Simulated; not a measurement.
TbBi: energy against volume and a worked fit

```
Bi Tb
1.0
     0.00000    3.14000    3.14000
     3.14000    0.00000    3.14000
     3.14000    3.14000    0.00000
Bi Tb
1 1
Direct
  0.50000 0.50000 0.50000
  0.00000 0.00000 0.00000
```

The cell was scaled at fixed shape and fractions and run with an electronic-structure code, all-electron LAPW, scalar-relativistic; PBEsol, k mesh 7 × 7 × 7 on the cell of 2 atoms, fermi-dirac occupations of 0.05 eV, collinear spin, ferromagnetic start, no spin-orbit coupling. Energies are those that the program minimises, any entropy of the smearing included. For a metal such a mesh isn't converged to the digits shown. The magnetic state is the one that the start led to, which needn't be the lowest. Plain semilocal runs treat an open f shell poorly.

```tsv
V (Å³/atom)	energy over the lowest row (meV/atom)
29.1016	22.214
29.7208	10.039
30.3400	2.788
30.9591	0.000
31.5783	1.255
32.1975	?
32.8167	14.324
```

Fit the third-order Birch-Murnaghan form, give V0, B0 and B′, and predict the energy left open.

With y = (V0/V)^(2/3), E = E0 + (9 V0 B0/16) [(y - 1)³ B′ + (y - 1)² (6 - 4y)]. Least squares through the rows shown give V0 = 31.0681 Å³/atom, E0 = -0.056 meV, B0 = 51.36 GPa (1 eV/Å³ = 160.218 GPa) and B′ = 4.06, with a largest miss of 0.006 meV. At V = 32.1975 the form with these constants gives 6.140 meV; the run gave 6.159 meV an atom.

Timing: the PBEsol equation of state behind this (2 atoms in its input) took 4.3 min of wall time on 2 threads of Arm Neoverse V1. The host was shared, and the program was a development build.
